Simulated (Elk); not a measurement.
Crystal: SnS2.

```xyz
6
Lattice="3.6758 0.0000 0.0000 -1.8379 3.1834 0.0000 0.0000 0.0000 12.3389" Properties=species:S:1:pos:R:3 pbc="T T T"
Sn    1.8379    1.0611    1.5425
Sn    0.0000    2.1223    7.7120
S     0.0000    0.0000    6.2508
S     0.0000    0.0000    0.0813
S     0.0000    2.1223    3.0034
S     1.8379    1.0611    9.1728
```

Measurements of this composition are mostly on another form, of space group No. 164.

Base run:

```yaml
Program: Elk 11.2.3 (patched build)
Functional: TB-mBJ
Potentials_or_basis: APW+lo
rgkmax: 8
k_mesh: 8 × 8 × 3
Occupations: fermi-dirac, width 0.05 eV
Spin: no spin polarisation
```

Its results: band gap on the k mesh 2.24 eV, indirect (least direct gap 2.46 eV).

Task: The run is repeated on the same cell with these changes: functional from TB-mBJ to LDA. What comes out?

Result: Band gap on the k mesh 1.22 eV, indirect (least direct gap 1.44 eV).

Caveats: spin-orbit coupling is left out, which moves the levels of the heavy elements; some core charge leaks from the spheres; this is a model potential without an energy functional, so only levels have meaning (some runs).

Wall time of the runs with 6 atoms in the input: LDA band structure, 1.9 min; TB-mBJ band structure, 7.6 min. They ran on 8 threads of Arm Neoverse V1. Launch command: `OMP_NUM_THREADS=8 elk`. The times give a sense of scale, and aren't a controlled comparison. The hosts were shared, so the times are rough.
